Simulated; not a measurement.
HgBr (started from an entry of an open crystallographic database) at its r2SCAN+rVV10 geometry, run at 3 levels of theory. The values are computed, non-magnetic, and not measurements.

The LDA input:
```yaml
crystal:
  lattice:
    - [-2.3028697699, 2.3028697699, 5.6304532284]
    - [2.3028697699, -2.3028697699, 5.6304532284]
    - [2.3028697699, 2.3028697699, -5.6304532284]
  atoms:
    - { symbol: Hg, position: [0.1144593971, 0.1144593971, 0.0] }
    - { symbol: Hg, position: [0.8855406029, 0.8855406029, 0.0] }
    - { symbol: Br, position: [0.3440044583, 0.3440044583, 0.0] }
    - { symbol: Br, position: [0.6559955417, 0.6559955417, 0.0] }
kpoints:
  mp_grid: { grid: [8, 8, 8] }
  band_path:
    path:
      - [0.0, 0.0, 0.0]
      - [0.0, 0.0, 0.5]
      - [0.25, 0.25, 0.25]
      - [0.0, 0.5, 0.0]
      - [0.5, 0.5, -0.5]
      - [0.291820773, 0.708179227, -0.291820773]
      - [-0.291820773, 0.291820773, 0.291820773]
      - [-0.083641546, 0.083641546, 0.5]
      - [0.5, 0.5, -0.083641546]
      - [-0.210938, 0.210938, 0.210938]
      - [0.3125, 0.3125, -0.3125]
      - [0.35, 0.35, -0.35]
    npoints: 1
hamiltonian:
  xc: lda
scf:
  occupations: { method: fixed }
  n_extra_bands: 5
output:
  forces: true
  stress: true
  eigenvalues: true
  write_density: true
  write_potential: true
  elf: true
  volumetric_format: npy
```

Main results, then, where recorded, the levels near the gap in eV from the Fermi energy (columns number the bands from 0), one row a point of the path (Γ, X, P, N, M, S, S₀, R, G, S₀–Γ (0.28), Γ–M (0.62), Γ–M (0.70)):
```
Crystal: 4 atoms, lattice volume = 119.438 Å³
Symmetry: 16 space group operations
Space group: I4/mmm (ITA 139)
```
```
Basis set: ecut = 420 eV, 2355 PW (Γ)
k-points: 59 of 512
SCF converged after 7 iterations
Free energy (F): -32433.994663 eV
Fermi energy:    5.798467 eV
--- Forces (eV/Å), atoms counted from 1 ---
  atom   1  Hg      0.00000      0.00000      0.12576
  atom   2  Hg      0.00000      0.00000    -0.12576
  atom   3  Br      0.00000      0.00000    -0.17232
  atom   4  Br      0.00000      0.00000      0.17232
--- Stress (GPa, compression-positive) ---
       -1.697184       0.000000       0.000000
        0.000000      -1.697184       0.000000
        0.000000       0.000000      -3.406207
  P = ⅓ Tr σ = -2.2669 GPa (-22.669 kbar)
```
```tsv
band_24	band_25	band_26	band_27	band_28	band_29
-1.718	-1.226	-1.226	2.917	5.772	5.772
-1.752	-1.664	-1.310	2.826	4.611	5.767
-1.485	-1.485	-0.896	1.962	5.081	5.081
-1.089	-0.995	-0.005	2.836	3.298	5.021
-0.959	-0.959	-0.724	2.215	5.141	6.373
-0.844	-0.416	-0.299	3.372	3.611	5.142
-0.844	-0.416	-0.299	3.372	3.611	5.142
-1.781	-1.279	-1.172	2.851	4.203	5.782
-1.781	-1.279	-1.172	2.851	4.203	5.782
-1.042	-0.637	0.030	3.028	3.377	4.848
-1.026	-1.026	-0.783	1.727	6.281	6.483
-1.003	-1.003	-0.691	1.769	5.981	6.444
```

The LDA gap is indirect, 1.70 eV (S₀–Γ (0.28 of the way from S₀) to Γ–M (0.62 of the way from Γ)), below the direct gap of 2.46 eV at Γ–M (0.70 of the way from Γ).

Q: Another run on the same cell gave
```
Basis set: ecut = 420 eV, 2355 PW (Γ)
k-points: 59 of 512
SCF converged after 9 iterations
Free energy (F): -33276.830848 eV
Fermi energy:    6.178085 eV
--- Forces (eV/Å), atoms counted from 1 ---
  atom   1  Hg      0.00000      0.00000      0.14009
  atom   2  Hg      0.00000      0.00000    -0.14009
  atom   3  Br      0.00000      0.00000      0.02415
  atom   4  Br      0.00000      0.00000    -0.02415
--- Stress (GPa, compression-positive) ---
        2.087861       0.000000       0.000000
        0.000000       2.087861       0.000000
        0.000000       0.000000       2.268478
  P = ⅓ Tr σ = 2.1481 GPa (21.481 kbar)
```
```tsv
band_48	band_49	band_50	band_51	band_52	band_53	band_54	band_55	band_56	band_57	band_58	band_59
-1.555	-1.555	-1.448	-1.448	-1.113	-1.113	2.977	2.977	5.280	5.280	6.312	6.312
-1.758	-1.758	-1.724	-1.724	-1.282	-1.282	2.901	2.901	4.647	4.647	5.921	5.921
-1.567	-1.567	-1.540	-1.540	-0.881	-0.881	2.082	2.082	4.957	4.957	5.346	5.346
-1.082	-1.082	-0.955	-0.955	0.000	0.000	2.930	2.930	3.355	3.355	5.069	5.069
-1.318	-1.318	-0.854	-0.854	-0.641	-0.641	2.334	2.334	5.083	5.083	6.573	6.573
-0.930	-0.930	-0.444	-0.444	-0.270	-0.270	3.465	3.465	3.660	3.660	5.073	5.073
-0.930	-0.930	-0.444	-0.444	-0.270	-0.270	3.465	3.465	3.660	3.660	5.073	5.073
-1.845	-1.845	-1.304	-1.304	-1.132	-1.132	2.927	2.927	4.260	4.260	5.910	5.910
-1.845	-1.845	-1.304	-1.304	-1.132	-1.132	2.927	2.927	4.260	4.260	5.910	5.910
-1.120	-1.120	-0.634	-0.634	0.027	0.027	3.092	3.092	3.471	3.471	4.936	4.936
-1.363	-1.363	-0.919	-0.919	-0.735	-0.735	1.858	1.858	5.885	5.885	6.408	6.408
-1.340	-1.340	-0.897	-0.897	-0.646	-0.646	1.901	1.901	5.800	5.800	6.341	6.341
```
Which level of theory and mesh gave it?

A: It is PBE+SOC, on 8×8×8; the blocks that differ from the first input, but for the band path:
```yaml
hamiltonian:
  xc: pbe
scf:
  occupations: { method: fixed }
  n_extra_bands: 10
magnetization:
  noncollinear: true
  spin_orbit: true
```
The PBE+SOC gap is indirect, 1.83 eV (S₀–Γ (0.28 of the way from S₀) to Γ–M (0.62 of the way from Γ)), below the direct gap of 2.55 eV at Γ–M (0.70 of the way from Γ). With the atoms held, the mean pressure is +2.15 GPa (compression positive).

HSE06. Against the first input these blocks differ (the band path and keys that only write files left aside):
```yaml
kpoints:
  mp_grid: { grid: [6, 6, 6] }
hamiltonian:
  xc: hse06
```

```
Basis set: ecut = 420 eV, 2355 PW (Γ)
k-points: 30 of 216
Exchange kernel: α = 0.2500, screened, ω = 0.2079 Å⁻¹, Wigner–Seitz truncation, v(0) = 1046.9225 eV·Å³, q-mesh 6×6×6
hybrid outer 1: dexx = +1.956e-2 eV, tail = 6.83e-5 eV
hybrid outer 2: dexx = +9.186e-7 eV, tail = 3.67e-8 eV, Δε = 1.18e-3 eV, ΔF = 1.21e-2 eV/Å
hybrid outer 3: dexx = +8.341e-10 eV, tail = 3.48e-10 eV, Δε = 2.16e-4 eV, ΔF = 7.29e-4 eV/Å
hybrid SCF converged: 3 outer / 13 inner (+3 warm-up)
Free energy (F): -33205.363355 eV
Fermi energy:    5.599329 eV
--- Forces (eV/Å), atoms counted from 1 ---
  atom   1  Hg      0.00000      0.00000      0.12623
  atom   2  Hg      0.00000      0.00000    -0.12623
  atom   3  Br      0.00000      0.00000    -0.12749
  atom   4  Br      0.00000      0.00000      0.12749
--- Stress (GPa, compression-positive) ---
        1.786835       0.000000       0.000000
        0.000000       1.786835       0.000000
        0.000000       0.000000       0.945981
  P = ⅓ Tr σ = 1.5066 GPa (15.066 kbar)
```
```tsv
band_24	band_25	band_26	band_27	band_28	band_29
-2.106	-1.548	-1.548	3.919	6.892	6.892
-2.048	-1.620	-1.589	3.870	5.606	6.817
-1.795	-1.795	-0.879	3.027	6.100	6.100
-1.336	-1.310	0.000	3.937	4.294	6.094
-1.274	-1.274	-0.601	3.206	6.243	7.370
-1.191	-0.661	-0.242	4.521	4.603	6.261
-1.191	-0.661	-0.242	4.521	4.603	6.261
-1.957	-1.591	-1.197	3.904	5.194	6.837
-1.957	-1.591	-1.197	3.904	5.194	6.837
-1.402	-0.878	0.010	4.028	4.493	5.899
-1.343	-1.343	-0.732	2.744	7.451	7.486
-1.319	-1.319	-0.629	2.785	7.132	7.445
```

With HSE06 the valence top lies at S₀–Γ (0.28 of the way from S₀) and the conduction bottom at Γ–M (0.62 of the way from Γ), 2.73 eV higher; the smallest vertical gap, at Γ–M (0.70 of the way from Γ), is 3.41 eV. With the atoms held, the mean pressure is +1.5 GPa (compression positive). The stress of a hybrid is loosely converged here.

Small level splittings and stresses of the hybrids carry the error of their coarser meshes.

Totals of different functionals, or with and without spin-orbit coupling, can't be compared.

Only the levels marked +SOC include spin-orbit coupling.

Timing: 6 timed runs behind this (inputs of 4 atoms) took 8.8 s to 7.1 min of wall time each (median 40 s), on 4 threads of Arm Neoverse N1. Of these: LDA single point, 8.8 s; PBE band structure, 9 s; r2SCAN+rVV10 relaxation, 1.8 min; HSE06 single point, 7.1 min. Launch command: `dft run input.yaml --threads 4 --pin off --max-ram 7372MiB --backend cpu --events-out ev --progress --plain --runs-dir out`. This isn't a like-for-like benchmark. The hosts were shared, so the times are rough. The program was a development build.
